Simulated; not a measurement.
CuNi3:

```
Cu Ni
1.0
    -1.75621    1.75621    3.46918
     1.75621   -1.75621    3.46918
     1.75621    1.75621   -3.46918
Cu Ni
1 3
Direct
  0.00000 0.00000 0.00000
  0.50000 0.50000 0.00000
  0.25000 0.75000 0.50000
  0.75000 0.25000 0.50000
```

The cell comes from a database or a generator and needn't be the stable form of this composition.

Base run:

| Property | Result |
| --- | --- |
| Program | unnamed code |
| Functional | LDA |
| Potentials or basis | all-electron LAPW, scalar-relativistic |
| Cutoff | 295 eV |
| Density cutoff | 1178 eV |
| Basis error allowed | 0.002 eV/atom |
| k mesh | 11 × 11 × 11 |
| Occupations | fermi-dirac, width 0.05 eV |
| Spin | collinear spin, ferromagnetic start |
| Starting moments | [0.6, 1.0, 1.0, 1.0] μB |

Its results: pressure -9.9 GPa; net moment 1.45 μB per cell; site moments Cu +0.01; Ni +0.51, +0.49 μB.

**Question.** After a change of settings the same cell gave: pressure 0.1 GPa; net moment 1.92 μB per cell; site moments Cu -0.00; Ni +0.74, +0.65 μB. Which change was it?
A. functional from LDA to r2SCAN
B. functional from LDA to PBEsol; basis error allowed from 0.002 eV/atom to 0.001 eV/atom
C. functional from LDA to PBEsol

**Answer.** A.

Not every run made on this cell is shown here.

Wall times with 4 atoms in the input: PBEsol band structure, 83 s; LDA band structure, 86 s; PBEsol single point, 1.7 min; r2SCAN band structure, 2 min. They ran on 4 threads of Arm Neoverse V1 or Arm Neoverse V2. The times give a sense of scale, and aren't a controlled comparison. The hosts were shared, so the times are rough. The program was a development build.
